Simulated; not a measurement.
# K across functionals

```
CELL_PARAMETERS angstrom
-2.61800 2.61800 2.61800
2.61800 -2.61800 2.61800
2.61800 2.61800 -2.61800
ATOMIC_POSITIONS crystal
K 0.00000 0.00000 0.00000
```

The conventional cell has a = 5.236 Å, b = 5.236 Å, c = 5.236 Å, α = 90.00°, β = 90.00°, γ = 90.00°.

The structure is an experimental refinement, used without relaxation.

One fixed cell is solved with several functionals by LAPW (all electrons), scalar-relativistically. A positive pressure means that the functional wants a larger cell.

Settings: a Γ-centred 10×10×10 k mesh, Fermi–Dirac smearing of 0.08 eV, basis error target 0.5 meV/atom, no spin polarisation.

| setting | P (GPa) | lowest level at Γ above −25 eV, from the valence-band top or, without a gap, the Fermi level (eV) |
| --- | --- | --- |
| PBE | 0.11 | -15.56 |
| LDA | -0.40 | -15.49 |
| PBEsol | -0.03 | -15.48 |
| r²SCAN | 0.25 | -16.25 |

Cost: 4 timed runs behind this took 1.8 to 2.8 s of wall time each, on one thread of Arm Neoverse V2 (where recorded). Some hosts were shared with other jobs. The program was a development build.
